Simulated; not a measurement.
# InSnTe2 (R-3m)

Theory: DFT r2SCAN, scalar-relativistic, plane waves, PAW.

Settings: cutoff 500 eV, Γ-centred mesh 12×12×12 on the computed 4-atom cell, Gaussian smearing of 0.10 eV; no spin polarisation.

The structure is relaxed at this level of theory with its symmetry kept. Whether it is the stable form of this composition wasn't checked.

```
CELL_PARAMETERS angstrom
2.22248 1.28315 7.30502
-2.22248 1.28315 7.30502
0.00000 -2.56630 7.30502
ATOMIC_POSITIONS crystal
In 0.00000 0.00000 0.00000
Sn 0.50000 0.50000 0.50000
Te 0.74921 0.74921 0.74921
Te 0.25079 0.25079 0.25079
```

**Question.** Formation energy from the elements' standard states (uncorrected)?

**Answer.** -0.310 eV/atom.

**Question.** Density of states at the Fermi level?

**Answer.** 1.73 states/eV per cell.

**Question.** Löwdin character within 0.5 eV of the Fermi level?

**Answer.** Te 5p 42 %, In 5s 24 %, Sn 5p 16 %.

**Question.** Bader charges (e)?

**Answer.** In (1 in the cell) 0.68, Sn (1 in the cell) 0.68, Te (2 in the cell) -0.68.

Spin-orbit coupling is left out, which matters for the bands of heavy elements.

Cost: 4 timed runs behind this took 20 s to 5.4 min of wall time each, on one thread (processor not recorded). Among them: r2SCAN single point, 5.4 min. The program was a development build.
